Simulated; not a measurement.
Crystal: Co.

```
Co
1.0
     2.48736    0.00000    0.00000
    -1.24368    2.15412    0.00000
     0.00000    0.00000    4.06329
Co
2
Cartesian
  0.0000 1.4361 3.0074
  1.2437 0.7180 1.0559
```

This isn't the form of Co at room conditions, which is hcp.

Base run:

```yaml
Program: an electronic-structure code
Functional: r2SCAN
Potentials_or_basis: all-electron LAPW, scalar-relativistic
Cutoff: 328 eV (chosen from the basis error)
Basis_error_allowed: 0.001 eV/atom
k_mesh: 12 × 12 × 7
Occupations: fermi-dirac, width 0.05 eV
Spin: collinear spin, ferromagnetic start
Starting_moments: "[2.0, 2.0] μB"
```

Its results: pressure -3.2 GPa; net moment 3.59 μB per cell; site moments Co +1.90 μB; largest force 0.169 eV/Å.

Problem. The run is repeated on the same cell with these changes: functional from r2SCAN to LDA. What comes out?

Solution. Pressure -17.9 GPa; net moment 3.17 μB per cell; site moments Co +1.63 μB; largest force 0.406 eV/Å.

Wall-clock times with 2 atoms in the input: LDA band structure, 27 s; r2SCAN band structure, 55 s. They ran on 2 threads of Arm Neoverse V2. The times give a sense of scale, and aren't a controlled comparison. The hosts were shared with other jobs. The program was a development build.
